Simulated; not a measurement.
# MoW: an axial (c/a) deformation path

An exercise on one series of results from a longer session: the logs are not shown, and one member is left open.

Computed with an electronic-structure code (DFT PBE, scalar-relativistic, plane waves, PAW, unless a step's input says otherwise).

1 further run of the same task is left out (set aside as unsound or not needed).

### The structure to begin with

It takes space group Cmmm (No. 65, orthorhombic). Conventional cell: a = 3.159 Å, b = 4.469 Å, c = 4.487 Å, α = 90.00°, β = 90.00°, γ = 90.00°. Mo (site symmetry mmm) is surrounded by 4 Mo at 2.74 Å and 4 W at 2.74 Å. Around W (site symmetry mmm) lie 4 W at 2.74 Å and 4 Mo at 2.74 Å.

As a file:

```cif
data_structure
_symmetry_space_group_name_H-M 'P 1'
_symmetry_Int_Tables_number 1
_cell_length_a 2.7361
_cell_length_b 2.7361
_cell_length_c 4.4866
_cell_angle_alpha 90.000
_cell_angle_beta 90.000
_cell_angle_gamma 109.492
_cell_volume 31.66
loop_
_atom_site_label
_atom_site_type_symbol
_atom_site_fract_x
_atom_site_fract_y
_atom_site_fract_z
_atom_site_occupancy
Mo1 Mo 0.00000 0.00000 0.00000 1
W1 W 0.50000 0.50000 0.50000 1
```

Source of the structure: the Materials Project (structure only).

The first run:

Input file input.yaml:

```yaml
crystal:
  lattice:
    - [1.5792827, -2.23429939, 0.0]
    - [1.5792827, 2.23429939, 0.0]
    - [0.0, 0.0, 4.48659404]
  atoms:
    - { symbol: Mo, position: [0.0, 0.0, 0.0] }
    - { symbol: W, position: [0.5, 0.5, 0.5] }
basis:
  ecutwfc: 420
kpoints:
  mp_grid: { grid: [8, 8, 4] }
hamiltonian:
  xc: pbe
scf:
  occupations: { method: gaussian, width: 0.1 }
output:
  forces: true
  stress: true
  eigenvalues: true
```

Among the steps run: Probe: one point at the start; The undisturbed cell; At ρ = 0.850; Point ρ = 1.200; ρ = 0.920; At ρ = 1.100.

One of the session's tables, all rows but one given; the rest of the session is left out.

It belongs to the step «The scan collected». 

| ρ | ΔE (meV/atom) | pressure (GPa) |
| --- | --- | --- |
| 0.850 | 191.7 | 6.4 |
| 0.920 | ? | ? |
| 1.000 | 0.0 | 2.4 |
| 1.100 | 90.0 | 4.6 |
| 1.200 | 316.5 | 10.2 |

Q: Estimate the row for ρ = 0.920 from the others.

Worked estimate for «ΔE (meV/atom)». A straight line through the neighbours (0.850, 191.7) and (1.000, 0.0) gives 191.7 + (0.0 − 191.7) × (0.920 − 0.850) / (1.000 − 0.850) = 102.2; a parabola fitted to 3 rows on both sides gives 53.5.

The run gave: ΔE (meV/atom): 52.3; pressure (GPa): 3.5. In «ΔE (meV/atom)» the line misses by +49.9 and the parabola by +1.2.

Time and hardware: 6 of the runs behind this (PBE single point; inputs of 2 atoms) took 1.8 to 24 s of wall time each (median 20 s), on one thread (processor not recorded). The program was a development build.
